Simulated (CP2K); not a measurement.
# CoO (Fm-3m) in CP2K: notebook, part 2 of 2

CP2K 2026.2.

## Step 3: Band structure, LDA, collinear spin, ferromagnetic start

Contents of coo_bands.inp:

```
&GLOBAL
  PROJECT coo_bands
  RUN_TYPE ENERGY_FORCE
  PRINT_LEVEL LOW
&END GLOBAL
&FORCE_EVAL
  METHOD QS
  STRESS_TENSOR ANALYTICAL
  &DFT
    BASIS_SET_FILE_NAME BASIS_MOLOPT_UZH
    POTENTIAL_FILE_NAME GTH_POTENTIALS
    UKS T
    MULTIPLICITY 4
    &MGRID
      CUTOFF 850
      REL_CUTOFF 60
      NGRIDS 5
    &END MGRID
    &QS
      METHOD GPW
      EPS_DEFAULT 1.0E-10
    &END QS
    &KPOINTS
      SCHEME MONKHORST-PACK 11 11 11
      GAMMA_CENTERED T
      SYMMETRY T
      SYMMETRY_BACKEND SPGLIB
    &END KPOINTS
    &SCF
      SCF_GUESS ATOMIC
      EPS_SCF 1.0E-6
      MAX_SCF 150
      ADDED_MOS 13 16
      CHOLESKY OFF
      EPS_EIGVAL 1.0E-7
      &DIAGONALIZATION ON
        ALGORITHM STANDARD
      &END DIAGONALIZATION
      &MIXING ON
        METHOD PULAY_MIXING
        ALPHA 0.4
        BETA 1.5
        NBUFFER 6
      &END MIXING
      &SMEAR ON
        METHOD FERMI_DIRAC
        ELECTRONIC_TEMPERATURE [K] 580.226
      &END SMEAR
    &END SCF
    &XC
      &XC_FUNCTIONAL
        &LDA_X
        &END LDA_X
        &LDA_C_PW
        &END LDA_C_PW
      &END XC_FUNCTIONAL
    &END XC
    &PRINT
      &KPOINTS ON
      &END KPOINTS
      &MULLIKEN ON
      &END MULLIKEN
      &MO ON
        ENERGIES T
        OCCUPATION_NUMBERS T
        &EACH
          QS_SCF 0
        &END EACH
        ADD_LAST NUMERIC
      &END MO
      &BAND_STRUCTURE
        FILE_NAME bands.bs
        ADDED_MOS 2
        &KPOINT_SET
          UNITS B_VECTOR
          NPOINTS 8
          SPECIAL_POINT GAMMA 0.00000000 0.00000000 0.00000000
          SPECIAL_POINT X 0.50000000 0.00000000 0.50000000
          SPECIAL_POINT W 0.50000000 0.25000000 0.75000000
          SPECIAL_POINT K 0.37500000 0.37500000 0.75000000
          SPECIAL_POINT GAMMA 0.00000000 0.00000000 0.00000000
          SPECIAL_POINT L 0.50000000 0.50000000 0.50000000
          SPECIAL_POINT U 0.62500000 0.25000000 0.62500000
          SPECIAL_POINT W 0.50000000 0.25000000 0.75000000
          SPECIAL_POINT L 0.50000000 0.50000000 0.50000000
          SPECIAL_POINT K 0.37500000 0.37500000 0.75000000
        &END KPOINT_SET
        &KPOINT_SET
          UNITS B_VECTOR
          NPOINTS 8
          SPECIAL_POINT U 0.62500000 0.25000000 0.62500000
          SPECIAL_POINT X 0.50000000 0.00000000 0.50000000
        &END KPOINT_SET
      &END BAND_STRUCTURE
    &END PRINT
  &END DFT
  &SUBSYS
    &CELL
      ABC 3.0143962082 3.0143962082 3.0143962082
      ALPHA_BETA_GAMMA 60.0000000009 60.0000000003 60.0000000003
      PERIODIC XYZ
    &END CELL
    &COORD
      Co  0.0000000000 0.0000000000 0.0000000000
      O   3.0143962082 1.7403624623 1.2306220988
    &END COORD
    &KIND Co
      BASIS_SET TZVP-MOLOPT-PBE-GTH-q17
      POTENTIAL GTH-PADE-q17
      MAGNETIZATION 2.0
    &END KIND
    &KIND O
      BASIS_SET TZVP-MOLOPT-PBE-GTH-q6
      POTENTIAL GTH-PADE-q6
    &END KIND
    &PRINT
      &ATOMIC_COORDINATES ON
      &END ATOMIC_COORDINATES
      &CELL ON
      &END CELL
      &SYMMETRY ON
      &END SYMMETRY
    &END PRINT
  &END SUBSYS
  &PRINT
    &FORCES ON
    &END FORCES
    &STRESS_TENSOR ON
    &END STRESS_TENSOR
  &END PRINT
&END FORCE_EVAL
```

Potentials or basis: GTH_POTENTIALS Co GTH-PADE-q17, O GTH-PADE-q6; TZVP-MOLOPT-PBE-GTH basis.

Run with:

```
$ OMP_NUM_THREADS=1 cp2k.psmp -i coo_bands.inp -o coo_bands.out
```

Hardware: 1 thread of Arm Neoverse V2, shared host.

The run converged. Its results:

| Item | Value |
| --- | --- |
| Free energy | -4391.3069 eV |
| Pressure | -18.8 GPa |
| Net moment | 3.00 μB per cell |
| Absolute moment | 3.02 μB per cell |
| Site moments | Co +2.67; O +0.33 μB |
| Mulliken charges | Co +0.85; O -0.85 e |

Caveat: Mulliken charges move with the basis; the basis of atomic orbitals isn't converged, which shifts pressures, moduli and gaps; a cell with one magnetic atom can't hold antiferromagnetic order, which such compounds often take.

## Step 4: Band structure, r2SCAN, collinear spin, ferromagnetic start

coo_bands.inp: that of step 3 with these lines changed.

```diff
@@ -10,3 +10,3 @@
     BASIS_SET_FILE_NAME BASIS_MOLOPT_UZH
-    POTENTIAL_FILE_NAME GTH_POTENTIALS
+    POTENTIAL_FILE_NAME POTENTIAL_UZH
     UKS T
@@ -14,5 +14,5 @@
     &MGRID
-      CUTOFF 850
+      CUTOFF 1250
       REL_CUTOFF 60
-      NGRIDS 5
+      NGRIDS 4
     &END MGRID
@@ -20,3 +20,3 @@
       METHOD GPW
-      EPS_DEFAULT 1.0E-10
+      EPS_DEFAULT 1.0E-9
     &END QS
@@ -46,3 +46,3 @@
         METHOD FERMI_DIRAC
-        ELECTRONIC_TEMPERATURE [K] 580.226
+        ELECTRONIC_TEMPERATURE [K] 116.045
       &END SMEAR
@@ -51,6 +51,6 @@
       &XC_FUNCTIONAL
-        &LDA_X
-        &END LDA_X
-        &LDA_C_PW
-        &END LDA_C_PW
+        &MGGA_X_R2SCAN
+        &END MGGA_X_R2SCAN
+        &MGGA_C_R2SCAN
+        &END MGGA_C_R2SCAN
       &END XC_FUNCTIONAL
@@ -72,6 +72,6 @@
         FILE_NAME bands.bs
-        ADDED_MOS 2
+        ADDED_MOS 6
         &KPOINT_SET
           UNITS B_VECTOR
-          NPOINTS 8
+          NPOINTS 10
           SPECIAL_POINT GAMMA 0.00000000 0.00000000 0.00000000
@@ -89,3 +89,3 @@
           UNITS B_VECTOR
-          NPOINTS 8
+          NPOINTS 10
           SPECIAL_POINT U 0.62500000 0.25000000 0.62500000
@@ -98,4 +98,5 @@
     &CELL
-      ABC 3.0143962082 3.0143962082 3.0143962082
-      ALPHA_BETA_GAMMA 60.0000000009 60.0000000003 60.0000000003
+      A 3.0143962082 0.0000000000 0.0000000000
+      B 1.5071981041 2.6105436934 0.0000000000
+      C 1.5071981041 0.8701812311 2.4612441976
       PERIODIC XYZ
@@ -107,4 +108,4 @@
     &KIND Co
-      BASIS_SET TZVP-MOLOPT-PBE-GTH-q17
-      POTENTIAL GTH-PADE-q17
+      BASIS_SET TZVP-MOLOPT-SCAN-GTH-q17
+      POTENTIAL GTH-SCAN-q17
       MAGNETIZATION 2.0
@@ -112,4 +113,4 @@
     &KIND O
-      BASIS_SET TZVP-MOLOPT-PBE-GTH-q6
-      POTENTIAL GTH-PADE-q6
+      BASIS_SET TZVP-MOLOPT-SCAN-GTH-q6
+      POTENTIAL GTH-SCAN-q6
     &END KIND
@@ -120,4 +121,2 @@
       &END CELL
-      &SYMMETRY ON
-      &END SYMMETRY
     &END PRINT
```

Potentials or basis: POTENTIAL_UZH Co GTH-SCAN-q17, O GTH-SCAN-q6; TZVP-MOLOPT-SCAN-GTH basis.

Run with:

```
$ OMP_NUM_THREADS=1 cp2k.psmp -i coo_bands.inp -o coo_bands.out
```

Results (log left out):

- Free energy: -4391.4255 eV
- Pressure: -7.3 GPa
- Net moment: 3.00 μB per cell
- Absolute moment: 3.04 μB per cell
- Site moments: Co +2.77; O +0.23 μB
- Mulliken charges: Co +1.22; O -1.22 e

Caveat: Mulliken charges move with the basis; the basis of atomic orbitals isn't converged, which shifts pressures, moduli and gaps; a cell with one magnetic atom can't hold antiferromagnetic order, which such compounds often take.

## Step 5: Overview

```csv
level,potentials or basis,smearing,EPS_DEFAULT,NGRIDS,points a segment of the path (NPOINTS),bands added on the path,CUTOFF of the grids,pressure (GPa),moment (μB)
PBEsol,"POTENTIAL_UZH Co GTH-PBE-q17, O GTH-PBE-q6; TZVP-MOLOPT-PBE-GTH basis",fermi-dirac 0.0259 eV,1.0E-10,4,6,2,850 Ry,-9.2,3.00
LDA,"GTH_POTENTIALS Co GTH-PADE-q17, O GTH-PADE-q6; TZVP-MOLOPT-PBE-GTH basis",fermi-dirac 0.05 eV,1.0E-10,5,8,2,850 Ry,-18.8,3.00
r2SCAN,"POTENTIAL_UZH Co GTH-SCAN-q17, O GTH-SCAN-q6; TZVP-MOLOPT-SCAN-GTH basis",fermi-dirac 0.01 eV,1.0E-9,4,10,6,1250 Ry,-7.3,3.00
```

Alike in all rows: task band structure; spin collinear, ferromagnetic start; cell as given; k mesh 11 × 11 × 11.

Caveats: the basis of atomic orbitals isn't converged, which shifts pressures, moduli and gaps; a cell with one magnetic atom can't hold antiferromagnetic order, which such compounds often take; the potentials were made for another functional, which shifts forces and pressure (some runs).

Total energies depend on the potentials used, so only differences within one code and one set of settings carry meaning.
